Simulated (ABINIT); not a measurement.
LaN:

```
La N
1.0
     4.45848    0.00000    0.00000
     0.00000    4.45848    0.00000
     0.00000    0.00000    3.75611
La N
2 2
Direct
  0.00000 0.50000 0.73851
  0.50000 0.00000 0.26149
  0.00000 0.00000 0.00000
  0.50000 0.50000 0.00000
```

The cell comes from a database or a generator and needn't be the stable form of this composition.

```yaml
Program: ABINIT 10.8.3 (patched build)
Task: relaxation of cell and atoms
Functional: PBE
Dispersion: D3(BJ)
Potentials_or_basis: JTH PAW PBE v2.0
Cutoff: 707 eV
k_mesh: 4 × 4 × 5
Occupations: fermi-dirac, width 0.05 eV
Spin: no spin polarisation
```

At the start: pressure -2.1 GPa; volume 18.67 Å³/atom.

How do energy, volume and symmetry change on relaxing?

Over 11 steps the energy falls by 8.2 meV/atom and the volume is 17.72 Å³/atom (-5.1 %); space group P4/nmm (No. 129, to 0.05 Å).

The path:
```
step  energy change (eV)  largest force (eV/Å)  pressure (GPa)  volume (Å³)
   1              0.0000                0.0583           -2.12        74.66
   2             -0.0057                0.1276           -1.46        74.18
   3             -0.0135                0.2821            0.19        72.91
   4             -0.0159                0.2840            0.41        72.60
   5             -0.0286                0.1588            1.15        70.78
   6             -0.0316                0.0577            0.65        70.69
   7             -0.0327                0.0245            0.01        70.88
   8             -0.0328                0.0246           -0.03        70.90
   9             -0.0329                0.0101           -0.06        70.90
  10             -0.0329                0.0024           -0.02        70.88
  11             -0.0329                0.0000            0.00        70.88
```

Final structure:
```
La N
1.0
     4.42293    0.00000    0.00000
     0.00000    4.42293    0.00000
     0.00000    0.00000    3.62306
La N
2 2
Direct
  0.00000 0.50000 0.72253
  0.50000 0.00000 0.27747
  0.00000 0.00000 0.00000
  0.50000 0.50000 0.00000
```

Run time: the PBE+D3(BJ) cell relaxation behind this (4 atoms in its input) took 9 min (wall time) on one thread of Intel Xeon Platinum 8488C (Sapphire Rapids). The command was `abinit run.abi > log 2>&1`. The host was shared, so the time is rough.
